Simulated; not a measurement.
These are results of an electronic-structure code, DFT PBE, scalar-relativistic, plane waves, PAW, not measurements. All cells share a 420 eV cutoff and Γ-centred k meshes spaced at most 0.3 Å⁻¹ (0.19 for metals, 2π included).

All energies are static (0 K, no zero-point motion). Larger cells and other orderings weren't all tried, so the list isn't exhaustive. For metals, differences of a few meV/atom aren't resolved. Spin–orbit coupling is left out. No run is spin-polarised.

6 distinct structures were compared, and only named types are asked about.

**Question.** Which is lower for P2W, the Fe2P or the fluorite structure, and by how much?

**Answer.** The Fe2P structure, by 464 meV/atom. It takes 14.3 Å³/atom against 16.8.

Time and hardware: 9 of the runs behind this (PBE cell relaxation) needed 16 s to 6.6 min of wall time each (median 2.6 min), on one thread of various Arm Neoverse and Intel Xeon processors (where recorded). Some shared hosts; development build.
